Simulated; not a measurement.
CaFeO2: what changed settings do

All trials start from this input:

```yaml
crystal:
  lattice:
    - [3.89079, 0.0, 0.0]
    - [0.0, 3.89079, 0.0]
    - [0.0, 0.0, 3.35433]
  atoms:
    - { symbol: Ca, position: [0.5, 0.5, 0.5] }
    - { symbol: Fe, position: [0.0, 0.0, 0.0], spin: 4.0 }
    - { symbol: O, position: [0.5, 0.0, 0.0] }
    - { symbol: O, position: [0.0, 0.5, 0.0] }
basis:
  ecutwfc: 420
kpoints:
  mp_grid: { grid: [4, 4, 4] }
hamiltonian:
  xc: pbe
scf:
  occupations: { method: gaussian, width: 0.1 }
  lower_state_search: "off"
output:
  forces: true
  stress: true
  eigenvalues: true
  populations: true
magnetization:
  spin_polarized: true
```

Command:

```bash
dft run input.yaml --threads 1 --pin off --max-ram 1331MiB --backend cpu --events-out ev --progress --plain --runs-dir out
```

The run converges in 14 SCF iterations on 18 irreducible k-points: pressure -7.54 GPa, no gap, cell moment 2.89 μB.

Settings here are deliberately varied, not converged. Each trial's input is given as a difference from the reference's; energies are extrapolated to zero smearing where there is one, and pressure is positive in compression.

Trial 1 (volume scaled):

```diff
 crystal:
   lattice:
-    - [3.89079, 0.0, 0.0]
-    - [0.0, 3.89079, 0.0]
-    - [0.0, 0.0, 3.35433]
+    - [3.6638128611, 0.0, 0.0]
+    - [0.0, 3.6638128611, 0.0]
+    - [0.0, 0.0, 3.158648345]
   atoms:
-    - { symbol: Fe, position: [0.0, 0.0, 0.0], spin: 4.0 }
-    - { symbol: O, position: [0.5, 0.0, 0.0] }
-    - { symbol: O, position: [0.0, 0.5, 0.0] }
+    - { symbol: Fe, position: [0.0, 0.0, 0.0], spin: 2.78 }
+    - { symbol: O, position: [0.5, 0.0, 0.0], spin: 0.12 }
+    - { symbol: O, position: [0.0, 0.5, 0.0], spin: 0.12 }
 kpoints:
-  mp_grid: { grid: [4, 4, 4] }
+  mp_grid: { grid: [3, 1, 4] }
 scf:
+  n_extra_bands: 8
```

The run converges in 18 SCF iterations on 6 irreducible k-points: energy 508 meV per atom above the reference, pressure 25.24 GPa, no gap, cell moment 2.67 μB. It warns that the mesh lowers the symmetry.

Trial 2:

```diff
 crystal:
   atoms:
-    - { symbol: Fe, position: [0.0, 0.0, 0.0], spin: 4.0 }
-    - { symbol: O, position: [0.5, 0.0, 0.0] }
-    - { symbol: O, position: [0.0, 0.5, 0.0] }
+    - { symbol: Fe, position: [0.0, 0.0, 0.0], spin: 2.78 }
+    - { symbol: O, position: [0.5, 0.0, 0.0], spin: 0.12 }
+    - { symbol: O, position: [0.0, 0.5, 0.0], spin: 0.12 }
 scf:
+  n_extra_bands: 2
+  max_iter: 40
```

The run converges in 15 SCF iterations on 18 irreducible k-points: the reference's energy to 0.01 meV per atom, pressure -7.54 GPa, no gap, cell moment 2.89 μB. It warns that the bands leave little room for a larger moment.

Trial 3:

```diff
 basis:
-  ecutwfc: 420
+  ecutwfc: 180
 kpoints:
-  mp_grid: { grid: [4, 4, 4] }
+  mp_grid: { grid: [2, 3, 1] }
 scf:
+  n_extra_bands: 8
+  mixing: { preconditioner: resta }
+  initial_density: { chi_scale: 0, normalization: atom }
+  max_iter: 100
 magnetization:
+  magnetic_field: 1
```

The run converges in 12 SCF iterations on 4 irreducible k-points: pressure 34.25 GPa (unreliable at so low a cutoff), no gap, cell moment 3.33 μB (in the typed magnetic field). It warns that the cutoff lies under the recommended one, 420 eV for these potentials; that the mesh lowers the symmetry.

Trial 4:

```diff
 crystal:
   atoms:
-    - { symbol: Fe, position: [0.0, 0.0, 0.0], spin: 4.0 }
-    - { symbol: O, position: [0.5, 0.0, 0.0] }
-    - { symbol: O, position: [0.0, 0.5, 0.0] }
+    - { symbol: Fe, position: [0.0, 0.0, 0.0], spin: 2.78 }
+    - { symbol: O, position: [0.5, 0.0, 0.0], spin: 0.12 }
+    - { symbol: O, position: [0.0, 0.5, 0.0], spin: 0.12 }
 kpoints:
-  mp_grid: { grid: [4, 4, 4] }
+  mp_grid: { grid: [1, 2, 3] }
 hamiltonian:
-  xc: pbe
+  xc: pbesol
```

The run converges in 27 SCF iterations on 4 irreducible k-points: pressure -1.78 GPa, cell moment 4.00 μB. It warns that the mesh lowers the symmetry.

Trial 5 (volume scaled):

```diff
 crystal:
   lattice:
-    - [3.89079, 0.0, 0.0]
-    - [0.0, 3.89079, 0.0]
-    - [0.0, 0.0, 3.35433]
+    - [3.7813947601, 0.0, 0.0]
+    - [0.0, 3.7813947601, 0.0]
+    - [0.0, 0.0, 3.260018116]
   atoms:
-    - { symbol: Fe, position: [0.0, 0.0, 0.0], spin: 4.0 }
-    - { symbol: O, position: [0.5, 0.0, 0.0] }
-    - { symbol: O, position: [0.0, 0.5, 0.0] }
+    - { symbol: Fe, position: [0.0, 0.0, 0.0], spin: 2.78 }
+    - { symbol: O, position: [0.5, 0.0, 0.0], spin: 0.12 }
+    - { symbol: O, position: [0.0, 0.5, 0.0], spin: 0.12 }
```

The run converges in 14 SCF iterations on 18 irreducible k-points: energy 16.0 meV per atom below the reference, pressure 3.39 GPa, no gap, cell moment 2.83 μB.

Trial 6:

```diff
 crystal:
   atoms:
-    - { symbol: Fe, position: [0.0, 0.0, 0.0], spin: 4.0 }
-    - { symbol: O, position: [0.5, 0.0, 0.0] }
-    - { symbol: O, position: [0.0, 0.5, 0.0] }
+    - { symbol: Fe, position: [0.0, 0.0, 0.0], spin: 2.78 }
+    - { symbol: O, position: [0.5, 0.0, 0.0], spin: 0.12 }
+    - { symbol: O, position: [0.0, 0.5, 0.0], spin: 0.12 }
 basis:
-  ecutwfc: 420
+  ecutwfc: 16.0
 hamiltonian:
-  xc: pbe
+  xc: blyp
 scf:
-  occupations: { method: gaussian, width: 0.1 }
+  occupations: { method: tetrahedron_uncorrected }
+  max_iter: 80
+  convergence: { dr2_threshold: "1e-4 eV" }
```

The program refuses the input:

```text
Error: inconsistent input (basis.ecutwfc, kpoints): the smallest per-k basis holds n_pw = 4 plane waves (k-point 12, counted from 0 among those solved) but the deck needs at least 21 band(s) per channel, and no run solves more bands than the smallest per-k basis has plane waves …
```

Next try, with these keys changed back:

```diff
 basis:
-  ecutwfc: 16.0
+  ecutwfc: 420
```

The run converges in 13 SCF iterations on 18 irreducible k-points: pressure -1.66 GPa, no gap, cell moment 3.05 μB. It warns that the printed bands weren't solved further after the SCF; that the SCF threshold is loose for the forces; that the SCF threshold is loose for the stress.

Trial 7:

```diff
 crystal:
   atoms:
-    - { symbol: Fe, position: [0.0, 0.0, 0.0], spin: 4.0 }
-    - { symbol: O, position: [0.5, 0.0, 0.0] }
-    - { symbol: O, position: [0.0, 0.5, 0.0] }
+    - { symbol: Fe, position: [0.0, 0.0, 0.0], spin: 2.78 }
+    - { symbol: O, position: [0.5, 0.0, 0.0], spin: 0.12 }
+    - { symbol: O, position: [0.0, 0.5, 0.0], spin: 0.12 }
 kpoints:
-  mp_grid: { grid: [4, 4, 4] }
+  mp_grid: { grid: [2, 2, 2] }
```

The run converges in 21 SCF iterations on 6 irreducible k-points: energy 33.7 meV per atom above the reference, pressure -2.09 GPa, no gap, cell moment 3.49 μB.

Trial 8:

```diff
 crystal:
   atoms:
-    - { symbol: Fe, position: [0.0, 0.0, 0.0], spin: 4.0 }
-    - { symbol: O, position: [0.5, 0.0, 0.0] }
-    - { symbol: O, position: [0.0, 0.5, 0.0] }
+    - { symbol: Fe, position: [0.0, 0.0, 0.0], spin: 2.78 }
+    - { symbol: O, position: [0.5, 0.0, 0.0], spin: 0.12 }
+    - { symbol: O, position: [0.0, 0.5, 0.0], spin: 0.12 }
 kpoints:
-  mp_grid: { grid: [4, 4, 4] }
+  mp_grid: { grid: [2, 2, 2] }
 hamiltonian:
+  hubbard:
+    sites: [{ species: Fe, l: d, u_eff: 5.9 }]
+    projectors: ortho-atomic
```

The run converges in 44 SCF iterations on 6 irreducible k-points: pressure 1.10 GPa, no gap, cell moment 3.50 μB. It warns that the count of filled bands differs between k-points. Under a U the state reached may not be the lowest.

Trial 9:

```diff
 crystal:
   atoms:
-    - { symbol: Fe, position: [0.0, 0.0, 0.0], spin: 4.0 }
-    - { symbol: O, position: [0.5, 0.0, 0.0] }
-    - { symbol: O, position: [0.0, 0.5, 0.0] }
+    - { symbol: Fe, position: [0.0, 0.0, 0.0], spin: 2.78 }
+    - { symbol: O, position: [0.5, 0.0, 0.0], spin: 0.12 }
+    - { symbol: O, position: [0.0, 0.5, 0.0], spin: 0.12 }
 scf:
+  max_iter: 96
+phonons:
+  method: fd
```

The program refuses the input:

```text
Error: invalid value for `phonons.supercell`: required by the finite-displacement method on a deck with neither qmesh nor qpoints — the diagonal repeat sets the real-space truncation of the force constants; set supercell: [n1, n2, n3], or qmesh: [n1, n2 …
```

Trial 10:

```diff
 crystal:
   atoms:
-    - { symbol: Fe, position: [0.0, 0.0, 0.0], spin: 4.0 }
-    - { symbol: O, position: [0.5, 0.0, 0.0] }
-    - { symbol: O, position: [0.0, 0.5, 0.0] }
+    - { symbol: Fe, position: [0.0, 0.0, 0.0], spin: 2.78 }
+    - { symbol: O, position: [0.5, 0.0, 0.0], spin: 0.12 }
+    - { symbol: O, position: [0.0, 0.5, 0.0], spin: 0.12 }
 kpoints:
-  mp_grid: { grid: [4, 4, 4] }
+  mp_grid: { kspacing: 0.9 }
 hamiltonian:
-  xc: pbe
+  xc: pw92
+  hubbard: { sites: [{ species: Fe, l: d, u: 6.3, j: 0.67 }] }
```

The run converges in 45 SCF iterations on 6 irreducible k-points: pressure -8.61 GPa, no gap, cell moment 3.50 μB. It warns that the count of filled bands differs between k-points.

Trial 11:

```diff
 crystal:
   atoms:
-    - { symbol: Fe, position: [0.0, 0.0, 0.0], spin: 4.0 }
-    - { symbol: O, position: [0.5, 0.0, 0.0] }
-    - { symbol: O, position: [0.0, 0.5, 0.0] }
+    - { symbol: Fe, position: [0.0, 0.0, 0.0], spin: 2.78 }
+    - { symbol: O, position: [0.5, 0.0, 0.0], spin: 0.12 }
+    - { symbol: O, position: [0.0, 0.5, 0.0], spin: 0.12 }
 kpoints:
-  mp_grid: { grid: [4, 4, 4] }
+  mp_grid: { kspacing: 0.71 }
```

The run converges in 15 SCF iterations on 6 irreducible k-points: energy 19.3 meV per atom below the reference, pressure -6.24 GPa, no gap, cell moment 3.11 μB.

Trial 12:

```diff
 crystal:
   atoms:
-    - { symbol: Fe, position: [0.0, 0.0, 0.0], spin: 4.0 }
-    - { symbol: O, position: [0.5, 0.0, 0.0] }
-    - { symbol: O, position: [0.0, 0.5, 0.0] }
+    - { symbol: Fe, position: [0.0, 0.0, 0.0], spin: 2.78 }
+    - { symbol: O, position: [0.5, 0.0, 0.0], spin: 0.12 }
+    - { symbol: O, position: [0.0, 0.5, 0.0], spin: 0.12 }
 kpoints:
-  mp_grid: { grid: [4, 4, 4] }
+  mp_grid: { kspacing: 0.44 }
```

The run converges in 15 SCF iterations on 18 irreducible k-points: energy 2.57 meV per atom above the reference, pressure -7.58 GPa, no gap, cell moment 2.89 μB.

Timing: 12 of the runs behind this (inputs of 4 atoms) took 3.5 to 27 s of wall time each (median 10 s), on one thread (processor not recorded). Among them: PBE single point (8 runs), 3.5 to 13 s each; PBEsol single point, 9 s; BLYP single point, 10 s; PBE+U single point, 27 s. Each time covers all that its run computed. The program was a development build.
